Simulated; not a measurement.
## SiTe2 under changes of volume

One of the cells (29.516 Å³/atom); the others are scaled copies at fixed shape and fractional positions:

```xyz
3
Lattice="3.8005 0.0000 0.0000 -1.9002 3.2913 0.0000 0.0000 0.0000 7.0791" Properties=species:S:1:pos:R:3 pbc="T T T"
Te    1.9002    1.0971    1.6041
Te    0.0000    2.1942    5.4750
Si    0.0000    0.0000    0.0000
```

The cell comes from a database or a generator and needn't be the stable form of this composition.

| Property | Result |
| --- | --- |
| Program | unnamed code |
| Functional | PBEsol |
| Potentials or basis | built-in PAW |
| Cutoff | 420 eV (not typed: the program's choice for these potentials) |
| k mesh | 8 × 8 × 4 |
| Occupations | fermi-dirac, width 0.05 eV |
| Spin | no spin polarisation |

| volume (Å³/atom) | energy over the lowest point (meV/atom) | pressure (GPa) | largest force (eV/Å) |
| --- | --- | --- | --- |
| 27.745 | 5.41 | 2.1 | 0.619 |
| 28.336 | 0.35 | 0.7 | 0.424 |
| 28.926 | 0.00 | -0.5 | 0.245 |
| 29.516 | 3.84 | -1.6 | 0.079 |
| 30.107 | ? | ? | ? |
| 30.697 | 22.34 | -3.4 | 0.215 |
| 31.287 | 36.21 | -4.1 | 0.345 |

What does the run at 30.107 Å³/atom give?

Energy over the lowest point 11.42 meV/atom; pressure -2.5 GPa; largest force 0.074 eV/Å.

Worked out: A Birch-Murnaghan fit of order 3 (a polynomial in V^(-2/3)) to the other rows has its minimum at 28.68 Å³/atom with B0 = V·E''(V) = 58 GPa and B' = 4.6 at fixed shape and positions, which overstates the stiffness. It gives 11.43 meV/atom at 30.107 Å³/atom, against the run's 11.42, and -dE/dV = -2.5 GPa, against -2.5.

Energies are extrapolated to zero smearing.

Caveats: this functional lacks dispersion, which binds the layers, so the pressure and a relaxed spacing across them are unreliable; the PAW data sets come from PBE, with cores solved anew for the run's functional, which leaves a small shift of forces and pressure.

Cost: 7 timed runs behind this (PBEsol single point; inputs of 3 atoms) needed 2.4 to 3.4 s of wall time each (median 3.1 s), on one thread of Intel Xeon at 2.3 GHz. Launch command: `dft run input.yaml --threads 1 --pin off --max-ram 3584MiB --backend cpu --events-out ev --progress --plain --runs-dir out`. The hosts were shared, so the times are rough. The program was a development build.
